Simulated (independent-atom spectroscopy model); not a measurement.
## Electron backscattering and penetration of K₂AgSb

Material: K₂AgSb, density 3.762 g/cm³ (from a cell in the Crystallography Open Database). Simulated by single-scattering Monte Carlo in a thick homogeneous target (6000 tracks per energy, so values carry statistical noise): Dirac partial-wave elastic cross sections of free atoms and continuous slowing down by the Joy-Luo formula, without straggling or secondary electrons. Tracks are followed down to 3 % of the beam energy or 100 eV, whichever is larger.

Input settings:

```yaml
task: "sem"
elements: ["K", "Ag", "Sb"]
counts: [2, 1, 1]
density: 3.762   # g/cm^3
beam_energy: [2, 3, 7]   # keV
tilt: 0   # deg
```

Beam tilt 0° from the normal.

```
beam (keV)  backscatter coefficient  mean exit energy / beam energy  depth holding 99 % of tracks (nm)  median deposition depth (nm)  radius holding 90 % of exits (nm)
         2                     0.34                            0.71                                 75                            22                                 34
         3                     0.34                            0.71                                130                            40                                 62
         7                     0.35                            0.71                                460                           140                                240
```

Run: 0.50 s of CPU time on 1 thread of Intel(R) Xeon(R) Processor @ 2.60GHz (shared host), peak memory 0.87 GiB.
